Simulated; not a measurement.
## A point defect in GaN

Level of theory: DFT PBE, scalar-relativistic, plane waves, PAW. (420 eV cutoff, 2×2×2 k-mesh, Gaussian smearing of 0.01 eV, collinear spin in charge 0 alone)

Host crystal, relaxed:

```xyz
2
Lattice="0.0000 2.2742 2.2742 2.2742 0.0000 2.2742 2.2742 2.2742 0.0000" Properties=species:S:1:pos:R:3 pbc="T T T"
Ga    0.0000    0.0000    0.0000
N     3.4114    3.4114    3.4114
```

Supercell of 32 atoms, rows in host cell vectors: -1 -1 3; -1 -1 -1; 3 -1 -1. Atoms relax at the host's cell, keeping the symmetry that the supercell leaves at the site. The cell is small, so energies carry finite-size errors of tenths of an eV. The host's Kohn–Sham gap is 1.54 eV. Atoms are taken from and returned to the elements' standard states. Charged cells are corrected for image charges with the computed static dielectric tensor (mean 11.0) and aligned with the host's potential at far atoms (alignment terms reach 0.25 eV; the program doubts the alignment in some charges, where it is up to 0.25 eV). No band-filling term is added, and the Fermi level counts from the host's valence band top.

The defect is a foreign atom on a N site at (0.750, 0.750, 0.750) of the host cell.

```json
{"charge": "+1", "E_f at the valence band top (eV)": "3.21", "over the neutral state (eV)": "-0.10", "moment (μB)": "0.00", "largest move (Å)": "0.02", "atoms near the site": "4 Ga at 1.99 Å"}
{"charge": "0", "E_f at the valence band top (eV)": "3.32", "over the neutral state (eV)": "0.00", "moment (μB)": "0.25", "largest move (Å)": "0.02", "atoms near the site": "4 Ga at 1.97 Å"}
{"charge": "-1", "E_f at the valence band top (eV)": "3.80", "over the neutral state (eV)": "0.48", "moment (μB)": "0.00", "largest move (Å)": "0.03", "atoms near the site": "4 Ga at 1.95 Å"}
```

Among the charges computed the stable one is +1 at the valence band top, changing to 0 at 0.10 eV, changing to -1 at 0.48 eV. In charge +1, 0 the cell has partly filled bands: a level of the defect may be part filled, the carrier may sit in the host's bands, or levels may cross between the k points, so transitions that involve it are doubtful. Without the alignment that the program doubts, the level (+1/0) would lie at -0.15 eV, outside the gap, so these runs don't decide whether the defect changes charge there. Fractional moments come from partly filled bands of the small cell.

Which element is it? Judge by the nearest distance in charge 0 and covalent radii.
A. Cr
B. C
C. Ga
D. Tl
E. Zn

B. The nearest neighbour is Ga at 1.97 Å, and the summed covalent radii with Ga are 1.98 Å for C, 2.61 Å for Cr, 2.44 Å for Ga, 2.67 Å for Tl, 2.44 Å for Zn, so C fits best. Bonds can miss such sums by a tenth of an ångström or more.

This zinc-blende form isn't the usual stable structure of the compound.

Time and hardware: 7 of the runs behind this (inputs of 2 to 32 atoms) needed 2.5 to 56 s of wall time each (median 26 s), on 1 to 4 threads of Arm Neoverse N1 (where recorded). Among them: PBE single point, 8 s on 4 threads; PBE relaxation (3 runs), 26 to 56 s each on 4 threads. Launch command of the longest: `dft run input.yaml --threads 4 --pin off --max-ram 8192MiB --backend cpu --events-out ev --progress --plain --runs-dir out`. The times give a sense of scale, and aren't a controlled comparison. Some machines were shared, and the program was a development build.
